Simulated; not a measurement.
## W under changes of volume

One of the cells (16.731 Å³/atom); the others are scaled copies at fixed shape and fractional positions:

```
CELL_PARAMETERS angstrom
0.00000 2.03000 2.03000
2.03000 0.00000 2.03000
2.03000 2.03000 0.00000
ATOMIC_POSITIONS crystal
W 0.00000 0.00000 0.00000
```

This isn't the form of W at room conditions, which is bcc.

| Item | Value |
| --- | --- |
| Program | unnamed code |
| Functional | r2SCAN |
| Potentials or basis | all-electron LAPW, scalar-relativistic |
| Cutoff | 253 eV (chosen from the basis error) |
| Basis error allowed | 0.001 eV/atom |
| k mesh | 11 × 11 × 11 |
| Occupations | fermi-dirac, width 0.05 eV |
| Spin | no spin polarisation |

```csv
volume (Å³/atom),energy over the lowest point (meV/atom),pressure (GPa)
15.727,11.85,9.4
16.062,0.00,2.4
16.396,2.01,-3.8
16.731,16.17,-9.3
17.065,?,?
17.400,75.65,-18.6
17.735,118.99,-22.6
```

Question: What does the run at 17.065 Å³/atom give?

Answer: Energy over the lowest point 41.07 meV/atom; pressure -14.2 GPa.

Worked out: A Birch-Murnaghan fit of order 3 (a polynomial in V^(-2/3)) to the other rows has its minimum at 16.18 Å³/atom with B0 = V·E''(V) = 304 GPa and B' = 4.6. It gives 41.05 meV/atom at 17.065 Å³/atom, against the run's 41.07, and -dE/dV = -14.3 GPa, against -14.2.

Energies are extrapolated to zero smearing.

Timing: 7 timed runs behind this (r2SCAN single point) took 8.3 to 8.8 s of wall time each (median 8.4 s), on one thread of Arm Neoverse V2. Launch command: `dft run input.yaml --threads 1 --pin off --max-ram 3072MiB --backend cpu --events-out ev --progress --plain --runs-dir out`. The hosts were shared with other jobs. The program was a development build.
